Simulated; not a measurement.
Relaxation: YBRh$_{3}$

Run with:

```bash
dft run input.yaml --threads 2 --pin off --max-ram 3584MiB --backend cpu --events-out ev --progress --plain --runs-dir out
```

Input:

```yaml
crystal:
  lattice:
    - [4.153092, 0.0, 0.0]
    - [0.0, 4.153092, 0.0]
    - [0.0, 0.0, 4.153092]
  atoms:
    - { symbol: "Y", position: [0.0, 0.0, 0.0] }
    - { symbol: Rh, position: [0.0, 0.5, 0.5] }
    - { symbol: Rh, position: [0.5, 0.0, 0.5] }
    - { symbol: Rh, position: [0.5, 0.5, 0.0] }
    - { symbol: B, position: [0.5, 0.5, 0.5] }
  symmetry: { tolerance: 0.0003 }
kpoints:
  mp_grid: { grid: [8, 8, 8], shift: [0, 0, 0] }
magnetization:
  spin_polarized: false
scf:
  occupations: { method: fermi_dirac }
  lower_state_search: "off"
hamiltonian:
  pseudopotentials: { kind: paw }
  xc: pbe
basis:
  ecutwfc: 420
  fft_grid_basis: typed
relax:
  max_steps: 60
  cell: { p_target: 0.0 }
output:
  forces: true
  stress: true
  eigenvalues: true
  bader: true
  populations: true
  elf: true
  write_potential: true
  volumetric_format: npy
  dos:
    e_range: [-12, 8]
    de: 0.05
    projected: { site_lists: { B: [B], Rh: [Rh], "Y": ["Y"] } }
  write_density: true
checkpoint:
  read: saved_state
```

Origin of the cell: a database entry, scaled a little.

The smearing width isn't typed, so it takes its default of 0.1 eV.

The saved state is a converged single point of the same cell.

Output (shortened):

```
SCF iter   1: F=—  HF=-23217.154049 eV  Δρ=3.43e-3  dr2=9.32e-3
SCF iter   2: F=—  HF=-23217.153231 eV  Δρ=1.53e-3  dr2=1.88e-3
SCF iter   3: F=—  HF=-23217.153118 eV  Δρ=3.50e-4  dr2=1.02e-4
SCF iter   4: F=—  HF=-23217.153108 eV  Δρ=6.96e-5  dr2=5.40e-6
SCF iter   5: F=—  HF=-23217.153160 eV  Δρ=1.61e-5  dr2=1.58e-7
SCF iter   6: F=-23217.153160 eV  HF=-23217.153160 eV  Δρ=4.88e-6  dr2=1.43e-8
relax step   1: F+E_penalty+E_count = -23217.153160 eV  Δ(F+E_penalty+E_count) = +0.000e0 eV  max|allowed force component| = 0.0 eV/Å  Δτ_max = 0.0000 Å  P = +6.807 GPa  Ω = 71.633 Å³  (6 SCF […]
relax step   2: F+E_penalty+E_count = -23217.194607 eV  Δ(F+E_penalty+E_count) = -4.145e-2 eV  max|allowed force component| = 0.0 eV/Å  Δτ_max = 0.0000 Å  P = -2.434 GPa  Ω = 75.191 Å³  energ […]
relax step   3: F+E_penalty+E_count = -23217.203208 eV  Δ(F+E_penalty+E_count) = -8.602e-3 eV  max|allowed force component| = 0.0 eV/Å  Δτ_max = 0.0000 Å  P = -0.151 GPa  Ω = 74.220 Å³  energ […]
relax step   4: F+E_penalty+E_count = -23217.203281 eV  Δ(F+E_penalty+E_count) = -7.253e-5 eV  max|allowed force component| = 0.0 eV/Å  Δτ_max = 0.0000 Å  P = -0.001 GPa  Ω = 74.159 Å³  energ […]
relax step   5: F+E_penalty+E_count = -23217.205137 eV  Δ(F+E_penalty+E_count) = -1.856e-3 eV  max|allowed force component| = 0.0 eV/Å  Δτ_max = 0.0000 Å  P = +0.001 GPa  Ω = 74.159 Å³  stress off target by 1.31e-3 GPa […]
SCF 5 converged in 6 iterations: F = -23217.205137 eV  dr2 = 1.69e-12
basis re-selected at this cell: Δ(F+E_penalty+E_count) = -1.856e-3 eV, ΔP = +0.003 GPa vs the last step (what re-selecting the basis moved, of the pressure what is left beyond the Pulay corre […]
SCF converged after 6 iterations
Free energy (F): -23217.205137 eV
Harris-Foulkes:  -23217.205137 eV  (|F-HF|=1.09e-11)
Internal energy: -23217.099202 eV  (E = F + TS)
E sigma→0 (E₀):  -23217.152169 eV
Entropy (-TS):   -0.105935 eV (-21.187 meV/atom)
Fermi energy:    17.124616 eV
--- Per-component energies (eV) ---
  E_band       = -492.381964
  E_kinetic    = 2079.238330
  E_local      = -6337.715531  (includes V_loc(G=0)·N_el)
  E_nonlocal   = 1127.912688
  E_hartree    = 2293.477909
  E_xc         = -873.559743
  E_vxc        = -1076.041040  (∫ρ·V_xc dr)
  E_paw        = -13666.728089  (= ΣΔE_a)
  E_vpaw       = -872.734810  (= ΣTr[D̂ρ^β])
  E_aug_tail   = 0.002580  (compensation charges beyond the density's cutoff)
  E_ewald      = -7839.727344
  E_smearing   = -0.105935  (= −TS)
  Σ components = -23217.205137   (vs F -23217.205137, Δ=0.00e0)
--- Forces (eV/Å), atoms counted from 1 ---
  atom   1  Y      0.000000     0.000000     0.000000
  atom   2  Rh     0.000000    -0.000000     0.000000
  atom   3  Rh    -0.000000    -0.000000     0.000000
  atom   4  Rh    -0.000000    -0.000000     0.000000
  atom   5  B     -0.000000    -0.000000     0.000000
  max |Σ_I F_I| component: 0.0 eV/Å
--- Stress (GPa, compression-positive) ---
        0.001312      -0.000000      -0.000000
       -0.000000       0.001312      -0.000000
       -0.000000      -0.000000       0.001312
  P = ⅓ Tr σ = 0.0013 GPa (0.013 kbar)
--- Relaxed structure (4 steps of the walk, 4 accepted, 1 SCFs on fresh bases) ---
  F+E_penalty+E_count = -23217.205137 eV   max|allowed force component| = 0.0 eV/Å   (the final SCF, on the basis selected at the relaxed cell)
  cell:  # Å, volume = 74.1591 Å³
    - [4.201344, 0.0, 0.0]
    - [0.0, 4.201344, 0.0]
    - [0.0, 0.0, 4.201344]
  atoms:
    - { symbol: Y, position: [0.0, 0.0, 0.0] }
    - { symbol: Rh, position: [0.0, 0.5, 0.5] }
    - { symbol: Rh, position: [0.5, 0.0, 0.5] }
    - { symbol: Rh, position: [0.5, 0.5, 0.0] }
    - { symbol: B, position: [0.5, 0.5, 0.5] }
--- Löwdin populations: 5 sites ---
  site symbol       q [e]
     0      Y     10.6730
     1     Rh     16.7901
     2     Rh     16.7901
     3     Rh     16.7901
     4      B      3.6989
  spilling = 0.003966 (of n_electrons = 65.000000)
--- Bader charges: 5 sites ---
  site symbol  charge [e]  shift [e]
     0      Y      1.6755     0.0000
     1     Rh     -0.5304     0.0037
     2     Rh     -0.5304     0.0037
     3     Rh     -0.5304     0.0037
     4      B     -0.0843     0.0112
  estimated error of the sums over rays = 2.9e-4 e
```

Before:

Space group Pm-3m (No. 221); the run's cell has a = 4.153 Å, b = 4.153 Å, c = 4.153 Å, α = 90.00°, β = 90.00°, γ = 90.00°. Shortest distances: B–Rh 2.08 Å, Rh–Y 2.94 Å, Rh–Rh 2.94 Å, B–Y 3.60 Å.

After:

Space group Pm-3m (No. 221); the run's cell has a = 4.201 Å, b = 4.201 Å, c = 4.201 Å, α = 90.00°, β = 90.00°, γ = 90.00°. Shortest distances: B–Rh 2.10 Å, Rh–Y 2.97 Å, Rh–Rh 2.97 Å.

```
Free energy lowered by                                                                 : 10.4 meV/atom
Volume change                                                                          : 3.53 %
Final pressure                                                                         : 0.00 GPa
Relaxation steps listed                                                                : 5
Formation energy (elements under the same functional, gases as molecules, uncorrected) : -0.780 eV/atom
```

Caveats: no moments, though an odd count or open d shells may carry them; the relaxation held the start's symmetry, so the end may be a saddle point.

The run took 57 s on 2 threads of Intel(R) Xeon(R) Platinum 8175M CPU @ 2.50GHz (Skylake/Cascade Lake), with other jobs on the host, peak memory 0.52 GiB, from a saved density.
